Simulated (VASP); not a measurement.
**YSe: single point with PBE+D3(BJ)**

The system is YSe.

```
CELL_PARAMETERS angstrom
0.00000 2.85029 2.85029
2.85029 0.00000 2.85029
2.85029 2.85029 0.00000
ATOMIC_POSITIONS crystal
Y 0.50000 0.50000 0.50000
Se 0.00000 0.00000 0.00000
```

The cell comes from a database or a generator and needn't be the stable form of this composition.

```json
{
 "Program": "VASP 6.6.1",
 "Task": "single point",
 "Functional": "PBE",
 "Dispersion": "D3(BJ)",
 "Potentials or basis": "VASP PAW PBE potentials, release 64 (Y_sv, Se)",
 "Cutoff": "520 eV",
 "k mesh": "16 × 16 × 16",
 "Occupations": "gaussian, width 0.1 eV",
 "Spin": "no spin polarisation"
}
```

```
Pressure                   : 0.0 GPa
Band gap on the k mesh     : none (metal or under the smearing width)
Dispersion energy per atom : -0.428 eV
```

Levels at points of the mesh, in eV from the Fermi level:
```
           k point  band 5  band 6  band 7  band 8  band 9  band 10  band 11  band 12  band 13  band 14
(0.00, 0.00, 0.00)  -15.25   -3.03   -3.03   -3.03   -0.23    -0.23    -0.23     0.56     0.56     0.85
(0.50, 0.00, 0.00)  -14.13   -6.94   -4.93   -4.93    1.74     2.33     2.33     2.42     5.65     5.65
(0.50, 0.50, 0.00)  -14.63   -5.50   -3.90   -3.90   -2.20     1.68     2.58     3.23     3.23     3.52
```

Wall time 92 s on 1 thread of Intel(R) Xeon(R) Platinum 8488C (Sapphire Rapids), with other jobs on the host, peak memory 0.29 GiB.

Caveat: pairwise dispersion overbinds metals, which lowers pressure and volume.
